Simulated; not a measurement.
Runs of the program on YbSe. It takes space group Fm-3m (No. 225, cubic). The conventional cell has a = 5.867 Å, b = 5.867 Å, c = 5.867 Å, α = 90.00°, β = 90.00°, γ = 90.00°. Yb (site symmetry m-3m) has 6 Se at 2.93 Å as nearest neighbours. Around Se (site symmetry m-3m) lie 6 Yb at 2.93 Å.

| spin | fixed moment (μB) | k mesh | pressure (GPa) | moment (μB) |
| --- | --- | --- | --- | --- |
| collinear, ferromagnetic start | 1.2 | 7 × 7 × 7 | -2.0 | 1.20 |
| collinear, random start | - | 8 × 8 × 8 | -0.3 | 0.00 |
| collinear, ferromagnetic start | 2.0 | 7 × 7 × 7 | -2.5 | 2.00 |
| collinear, ferromagnetic start | 0.2 | 7 × 7 × 7 | (b) | 0.20 |
| collinear, ferromagnetic start | 0.5 | 7 × 7 × 7 | (a) | 0.50 |

Alike in all rows: task single point; level PBE; potentials or basis built-in PAW; cell as given; cutoff (eV) 420; smearing fermi-dirac 0.05 eV.

Question: Estimate the missing entries.

Answer: (a) -0.8; (b) -0.5.

Caveats: the total moment is fixed, so each spin has its own Fermi level (some runs); the thresholds are loose for stress (some runs); the starting moments weren't kept (some runs).

Cost: 5 timed runs behind this (PBE single point; inputs of 2 atoms) needed 2.1 to 4.3 s of wall time each (median 2.9 s), on 2 threads of Arm Neoverse V2. The hosts were shared, so the times are rough. The program was a development build.
